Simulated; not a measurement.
**GdS (Fm-3m) under compression and expansion**

```
Gd S
1.0
     0.00000    2.79560    2.79560
     2.79560    0.00000    2.79560
     2.79560    2.79560    0.00000
Gd S
1 1
Direct
  0.00000 0.00000 0.00000
  0.50000 0.50000 0.50000
```

The reference geometry is a structure from the Materials Project; nothing is relaxed.

Functional, mesh and filling: LDA, 12×12×12 k mesh, Fermi–Dirac smearing of 0.05 eV. PAW means the program on its default frozen-core files; LAPW is all-electron LAPW. Site moments are integrated in spheres about the atoms, whose radii differ between the methods. Start moments of the first PAW run (μB): Gd1 7.

The cell shown is scaled evenly to other volumes, and every spin-polarised run starts from the same moments.

The search for lower states is left at its default.

```json
{"V/V₀": "0.7", "Å³/atom": "15.29", "M PAW (μB/cell)": "6.70", "M LAPW (μB/cell)": "6.70", "largest site moment, PAW (μB)": "6.63", "P PAW (GPa)": "55.2", "P LAPW (GPa)": "55.2", "F − F(unpolarised), PAW (meV/atom)": "-3071"}
{"V/V₀": "0.76", "Å³/atom": "16.60", "M PAW (μB/cell)": "6.75", "M LAPW (μB/cell)": "–", "largest site moment, PAW (μB)": "6.69", "P PAW (GPa)": "33.6", "P LAPW (GPa)": "–", "F − F(unpolarised), PAW (meV/atom)": "-3174"}
{"V/V₀": "0.82", "Å³/atom": "17.92", "M PAW (μB/cell)": "6.77", "M LAPW (μB/cell)": "6.77", "largest site moment, PAW (μB)": "6.72", "P PAW (GPa)": "18.4", "P LAPW (GPa)": "18.4", "F − F(unpolarised), PAW (meV/atom)": "-3245"}
{"V/V₀": "0.88", "Å³/atom": "19.23", "M PAW (μB/cell)": "6.78", "M LAPW (μB/cell)": "–", "largest site moment, PAW (μB)": "6.73", "P PAW (GPa)": "7.6", "P LAPW (GPa)": "–", "F − F(unpolarised), PAW (meV/atom)": "-3291"}
{"V/V₀": "0.94", "Å³/atom": "20.54", "M PAW (μB/cell)": "6.78", "M LAPW (μB/cell)": "6.78", "largest site moment, PAW (μB)": "6.74", "P PAW (GPa)": "0.0", "P LAPW (GPa)": "0.0", "F − F(unpolarised), PAW (meV/atom)": "-3319"}
{"V/V₀": "1", "Å³/atom": "21.85", "M PAW (μB/cell)": "6.78", "M LAPW (μB/cell)": "6.77", "largest site moment, PAW (μB)": "6.74", "P PAW (GPa)": "-5.4", "P LAPW (GPa)": "-5.4", "F − F(unpolarised), PAW (meV/atom)": "-3333"}
{"V/V₀": "1.06", "Å³/atom": "23.16", "M PAW (μB/cell)": "6.77", "M LAPW (μB/cell)": "–", "largest site moment, PAW (μB)": "6.73", "P PAW (GPa)": "-9.2", "P LAPW (GPa)": "–", "F − F(unpolarised), PAW (meV/atom)": "-3338"}
{"V/V₀": "1.12", "Å³/atom": "24.47", "M PAW (μB/cell)": "6.76", "M LAPW (μB/cell)": "6.75", "largest site moment, PAW (μB)": "6.72", "P PAW (GPa)": "-11.8", "P LAPW (GPa)": "-11.7", "F − F(unpolarised), PAW (meV/atom)": "-3335"}
{"V/V₀": "1.2", "Å³/atom": "26.22", "M PAW (μB/cell)": "6.75", "M LAPW (μB/cell)": "6.74", "largest site moment, PAW (μB)": "6.71", "P PAW (GPa)": "-14.0", "P LAPW (GPa)": "-13.9", "F − F(unpolarised), PAW (meV/atom)": "-3324"}
```

The moments survive down to the smallest volume, V/V₀ = 0.7 at 55 GPa, where the largest is 6.63 μB.

Problem. Fit a third-order Birch–Murnaghan equation to the PAW pressures of the magnetic runs between 0.85 and 1.11 V₀. What are the zero-pressure volume and bulk modulus?

Solution. V = 20.53 Å³/atom (0.940 V₀), B = 100 GPa, B′ = 4.5, with a worst miss of 0.01 GPa. Cell shape and inner coordinates are held, so these aren't the relaxed crystal's values unless symmetry fixes them.

The PAW files were made with PBE; the program remakes their cores once for the run's functional and then keeps them frozen. Without U a semilocal functional puts the f levels too near the Fermi level, which can change moments and the order of magnetic states; site and cell moments are spin moments.  Spin–orbit coupling is left out although heavy atoms are present. With open f shells a run can end in a state that isn't the lowest. The magnetic state is the one that this cell and start allow. It needn't be the compound's measured order, which may need a larger cell or be absent.

Cost: 24 timed runs behind this (inputs of 2 atoms) took 2 to 42 s of wall time each (median 9 s), on one thread of Arm Neoverse V2. Launch command: `dft run input.yaml --threads 1 --pin off --max-ram 3072MiB --backend cpu --events-out ev --progress --plain --runs-dir out`. The hosts were shared, so the times are rough. The program was a development build.
